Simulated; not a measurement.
# Band structure of LaAg

```
La Ag
1.0
     3.76000    0.00000    0.00000
     0.00000    3.76000    0.00000
     0.00000    0.00000    3.76000
La Ag
1 1
Direct
  0.50000 0.50000 0.50000
  0.00000 0.00000 0.00000
```

Atom numbers follow the list: La1, Ag2.

The geometry is COD entry 9008798, unchecked; take it as a test cell.

Computed with DFT, PBE, all-electron LAPW, Dirac equation with spin-orbit coupling.

Sampling and basis: a Γ-centred 10×10×10 k mesh, Fermi–Dirac smearing of 0.05 eV, basis error target 1 meV/atom, no spin polarisation.

Points in fractions of the reciprocal vectors of this cell: Γ (0, 0, 0), X (0, 0.5, 0), M (0.5, 0.5, 0), R (0.5, 0.5, 0.5). The path joins them by straight lines in the order Γ–X–M–Γ–R–X–R–M; legs that retrace an earlier one aren't tabulated. Energies are in eV from the Fermi level.

Metal or insulator at this level of theory?

No gap opens: metallic or semimetallic.

Tabulate bands 47 to 53, counted from the lowest band of the run, along the path.


| k (1/Å) | point | band 47 | band 48 | band 49 | band 50 | band 51 | band 52 | band 53 |
| --- | --- | --- | --- | --- | --- | --- | --- | --- |
| 0.00 | Γ | 0.19 | 0.19 | 0.19 | 0.19 | 1.51 | 1.51 | 1.51 |
| 0.17 |  | 0.16 | 0.16 | 0.27 | 0.27 | 1.48 | 1.48 | 1.51 |
| 0.33 |  | 0.08 | 0.08 | 0.38 | 0.38 | 1.38 | 1.38 | 1.51 |
| 0.50 |  | -0.02 | -0.02 | 0.00 | 0.00 | 1.38 | 1.38 | 1.50 |
| 0.67 |  | -0.90 | -0.90 | -0.10 | -0.10 | 1.37 | 1.37 | 1.48 |
| 0.84 | X | -1.74 | -1.74 | -0.13 | -0.13 | 1.30 | 1.30 | 1.44 |
| 1.00 |  | -1.87 | -1.87 | 0.03 | 0.03 | 1.28 | 1.28 | 1.43 |
| 1.17 |  | -1.33 | -1.33 | 0.48 | 0.48 | 1.18 | 1.18 | 1.51 |
| 1.34 |  | -0.53 | -0.53 | 1.04 | 1.04 | 1.09 | 1.09 | 1.54 |
| 1.50 |  | 0.26 | 0.26 | 0.94 | 0.94 | 1.28 | 1.28 | 1.54 |
| 1.67 | M | 0.84 | 0.84 | 0.90 | 0.90 | 0.93 | 0.93 | 1.56 |
| 1.91 |  | 0.02 | 0.02 | 0.96 | 0.96 | 1.36 | 1.36 | 1.54 |
| 2.14 |  | -0.36 | -0.36 | 1.00 | 1.00 | 1.07 | 1.07 | 1.41 |
| 2.38 |  | 0.15 | 0.15 | 0.65 | 0.65 | 0.92 | 0.92 | 1.45 |
| 2.62 |  | 0.19 | 0.19 | 0.31 | 0.31 | 1.43 | 1.43 | 1.50 |
| 2.85 | Γ | 0.19 | 0.19 | 0.19 | 0.19 | 1.51 | 1.51 | 1.51 |
| 3.14 |  | 0.29 | 0.29 | 0.30 | 0.30 | 1.39 | 1.39 | 1.47 |
| 3.43 |  | 0.57 | 0.57 | 0.65 | 0.65 | 1.02 | 1.02 | 1.21 |
| 3.72 |  | -0.23 | -0.23 | -0.13 | -0.13 | 1.35 | 1.35 | 1.42 |
| 4.01 |  | -1.31 | -1.31 | -1.22 | -1.22 | 0.91 | 0.91 | 1.57 |
| 4.30 | R | -1.71 | -1.71 | -1.71 | -1.71 | 0.12 | 0.12 | 1.60 |
| 4.54 |  | -1.46 | -1.46 | -1.37 | -1.37 | 0.72 | 0.72 | 1.58 |
| 4.77 |  | -0.76 | -0.76 | -0.70 | -0.70 | 1.40 | 1.40 | 1.46 |
| 5.01 |  | -0.88 | -0.88 | 0.14 | 0.14 | 0.94 | 0.94 | 1.58 |
| 5.25 |  | -1.76 | -1.76 | 0.18 | 0.18 | 0.93 | 0.93 | 1.57 |
| 5.48 | X | -1.74 | -1.74 | -0.13 | -0.13 | 1.30 | 1.30 | 1.44 |
| 6.66 | R | -1.71 | -1.71 | -1.71 | -1.71 | 0.12 | 0.12 | 1.60 |
| 6.83 |  | -1.57 | -1.57 | -1.52 | -1.52 | 0.46 | 0.46 | 1.59 |
| 7.00 |  | -1.02 | -1.02 | -1.00 | -1.00 | 1.02 | 1.02 | 1.55 |
| 7.16 |  | -0.26 | -0.26 | -0.23 | -0.23 | 1.38 | 1.38 | 1.42 |
| 7.33 |  | 0.50 | 0.50 | 0.58 | 0.58 | 1.09 | 1.09 | 1.54 |
| 7.50 | M | 0.84 | 0.84 | 0.90 | 0.90 | 0.93 | 0.93 | 1.56 |

Cost: the run behind this (2 atoms in its input) took 2.5 min (wall time) on one thread (processor not recorded). The program was a development build.
